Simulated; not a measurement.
Rb₂CdI₄ (P2_1/m) by several functionals

All numbers come from a PAW code. Non-magnetic throughout; all numbers are computed.

A 14-atom cell of Rb₂CdI₄ (P2_1/m) from a materials database, relaxed with r2SCAN. It is monoclinic, P2_1/m (No. 11); conventional cell a = 8.264 Å, b = 8.365 Å, c = 10.109 Å, β = 108.2°, 47.41 Å³ an atom. Rb has 8 I at 3.68–4.45 Å; Rb has 8 I at 3.73–4.38 Å; Cd has 4 I at 2.79–2.81 Å; I has 1 Cd at 2.79 Å and 4 Rb at 3.72–4.45 Å; I has 1 Cd at 2.81 Å and 4 Rb at 3.74–3.80 Å; I has 1 Cd at 2.79 Å and 4 Rb at 3.68–4.38 Å.

```yaml
crystal:
  lattice:
    - [8.26347, 0.00000, 0.02658]
    - [0.00000, 8.36531, 0.00000]
    - [-3.19392, 0.00000, 9.59114]
  atoms:
    - { symbol: Rb, position: [0.22126, 0.25000, 0.55545] }
    - { symbol: Rb, position: [0.77874, 0.75000, 0.44455] }
    - { symbol: Rb, position: [0.25481, 0.25000, 0.06455] }
    - { symbol: Rb, position: [0.74519, 0.75000, 0.93545] }
    - { symbol: Cd, position: [0.77486, 0.25000, 0.69840] }
    - { symbol: Cd, position: [0.22514, 0.75000, 0.30160] }
    - { symbol: I, position: [0.58781, 0.25000, 0.41531] }
    - { symbol: I, position: [0.41219, 0.75000, 0.58469] }
    - { symbol: I, position: [0.99487, 0.00767, 0.24068] }
    - { symbol: I, position: [0.00513, 0.99233, 0.75932] }
    - { symbol: I, position: [0.00513, 0.50767, 0.75932] }
    - { symbol: I, position: [0.99487, 0.49233, 0.24068] }
    - { symbol: I, position: [0.58195, 0.25000, 0.88104] }
    - { symbol: I, position: [0.41805, 0.75000, 0.11896] }
```

Band edges at fixed r2SCAN geometry:
```tsv
level	k mesh	gap (eV)	kind	edges	least direct gap (eV)
PBE	4×4×4	2.85	direct	Γ	2.85
PBE+SOC	4×4×4	2.62	direct	Γ	2.62
r2SCAN	4×4×4	3.38	direct	Γ	3.38
HSE06	2×2×2	3.86	direct	Γ	3.86
PBE0	2×2×2	4.55	direct	Γ	4.55
```
PBE: smearing of 0.02 eV; the others have fixed occupations.
Wave cutoffs: 420 eV, 500 eV (r2SCAN).

With HSE06 the gap is 3.86 eV and direct, at Γ. Spin-orbit coupling changes the PBE gap by -0.23 eV, to 2.62 eV.

r2SCAN covers 53 % of the step from PBE to HSE06. Spin-orbit coupling moves the least or the direct gap by up to 0.23 eV, so it has to be included where a tenth of an eV counts. All these functionals give a gap of the same kind, direct.

r2SCAN (ground state on 4×4×2): ε∞: 3.04, 3.09 and 3.06 along x, y and z. Born charges, averaged over directions: Rb +1.18 to +1.29, Cd +1.87, I -1.11 to -1.06 e. The program notes that the ground state's band table doesn't vouch for all the bands that the response reads.

Only the levels marked +SOC include spin-orbit coupling.

The meshes of the hybrids are coarse, so their gaps aren't converged to the digits shown.

Run times: 8 timed runs behind this (inputs of 14 atoms) took 9.7 s to 5.3 min of wall time each (median 31 s), on one NVIDIA H100 GPU, with 2 threads of AMD EPYC 7R13 (Zen 3). Of these: PBE band structure, 9.7 s; r2SCAN single point, 18 s; r2SCAN relaxation, 30 s; PBE relaxation, 31 s; PBE0 single point, 2.3 min; HSE06 single point, 2.3 min. The times give a sense of scale, and aren't a controlled comparison. The hosts were shared with other jobs. The program was a development build.
